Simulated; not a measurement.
## CaH2O2: do energies and stresses tell the same story?

Computed with DFT r2SCAN, scalar-relativistic, plane waves, PAW.

Plane waves to 500 eV, a k mesh through Γ of 9×9×6 on the computed 5-atom cell and Gaussian smearing (0.02 eV); no spin polarisation.

Relaxed cell: P-3m1, a = 3.584 Å, b = 3.584 Å, c = 4.838 Å, α = 90.00°, β = 90.00°, γ = 120.00°, 5 atoms in the primitive cell. Whether it is the stable form of this composition wasn't checked.

Energies at zero smearing and pressures from the stress tensor, at volumes with shape and atoms relaxed:
```json
{"V (Å³/atom)": "10.116", "E − E(first) (meV/atom)": "0.00", "P (GPa)": "2.66"}
{"V (Å³/atom)": "10.439", "E − E(first) (meV/atom)": "-3.78", "P (GPa)": "1.17"}
{"V (Å³/atom)": "10.762", "E − E(first) (meV/atom)": "-4.89", "P (GPa)": "-0.01"}
{"V (Å³/atom)": "11.085", "E − E(first) (meV/atom)": "-3.98", "P (GPa)": "-0.86"}
{"V (Å³/atom)": "11.408", "E − E(first) (meV/atom)": "-1.59", "P (GPa)": "-1.46"}
```

Problem. Check P = −dE/dV between neighbouring volumes, and get the bulk modulus from the pressures alone.

Solution. With 1 eV/Å³ = 160.2 GPa:
| middle V (Å³/atom) | −ΔE/ΔV (GPa) | mean P (GPa) |
| --- | --- | --- |
| 10.278 | 1.873 | 1.915 |
| 10.601 | 0.555 | 0.579 |
| 10.923 | -0.453 | -0.432 |
| 11.246 | -1.184 | -1.160 |

The two differ by 0.04 GPa at most. The mean of two end pressures misses the average over a step by about ΔV² P″/12, up to 0.03 GPa here; with that taken off 0.02 GPa remains. Around V = 10.762 Å³/atom, the two neighbours give B = −V ΔP/ΔV = 10.762 × 2.02 / 0.646 = 33.7 GPa, against B0 = 33.1 GPa from the Birch–Murnaghan fit of the energies.

Cost: 6 runs of about 5.1 core-minutes in all, on AMD EPYC 7R43 (Zen 3) (shared hosts).